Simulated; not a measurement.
# LiBH4: what a change does to the field gradients

Base: an entry of the Crystallography Open Database (COD), ions relaxed with PBE at fixed cell.

```
CELL_PARAMETERS angstrom
6.44940 0.00000 0.00000
0.00000 2.65350 2.64595
0.00000 -2.65350 2.64595
ATOMIC_POSITIONS crystal
Li 0.00000 0.99834 0.99834
Li 0.50000 0.99834 0.99834
B 0.25000 0.48443 0.01743
B 0.75000 0.01743 0.48443
H 0.25000 0.75377 0.19559
H 0.75000 0.19559 0.75377
H 0.09661 0.47145 0.82556
H 0.90339 0.82556 0.47145
H 0.40339 0.47145 0.82556
H 0.59661 0.82556 0.47145
H 0.25000 0.25076 0.23973
H 0.75000 0.23973 0.25076
```

Sites (sets of like atoms) are named by element and the number of their first atom in this list.

All values are calculated (DFT, PBE, plane waves and PAW, scalar-relativistic, 420 eV cutoff, Γ-centred 5×7×7 k-points, Fermi–Dirac smearing 0.02 eV), not measured.

(1) Variant: xy engineering shear strain of -3 %, ions at fixed fractional positions. What happens to the gradients (10²¹ V/m²)?

Answers

(1) 

| site | atoms | V_zz base | η base | V_zz variant | η variant |
| --- | --- | --- | --- | --- | --- |
| Li1 | 1 | -0.035 | 0.16 | -0.020 | 0.70 |
| Li2 | 2 | -0.035 | 0.16 | -0.051 | 0.00 |
| B | 3, 4 | 0.25 | 0.71 | 0.26 | 0.73 |
| H5 | 5, 6 | 1.83 | 0.12 | 1.83 | 0.12 |
| H7 | 7, 8 | 1.70 | 0.14 | 1.60 | 0.16 |
| H9 | 9, 10 | 1.70 | 0.14 | 1.80 | 0.13 |
| H11 | 11, 12 | 1.82 | 0.07 | 1.82 | 0.07 |

The largest change of V_zz is on H9, from 1.70 to 1.80. In per cent, |V_zz| changes by -6 to +6 on H (all sites that start above 0.5). The number of symmetry-distinct sites goes from 5 to 7.

The lattice is static: at room temperature BH₄ may turn and average the couplings of its hydrogen.
For the variant: With these PAW files V_zz is typically within 2 to 3 % of all-electron values, but misses above 10 % occur on Li.

Timing: of two timed runs behind this (inputs of 12 atoms), the shorter took 19 s of wall time and the longer 26 s, on one thread of Arm Neoverse V2. Launch command: `dft run input.yaml --threads 1 --pin off --max-ram 2560MiB --backend cpu --events-out ev --progress --plain --runs-dir out`. The hosts were shared, and the program was a development build.
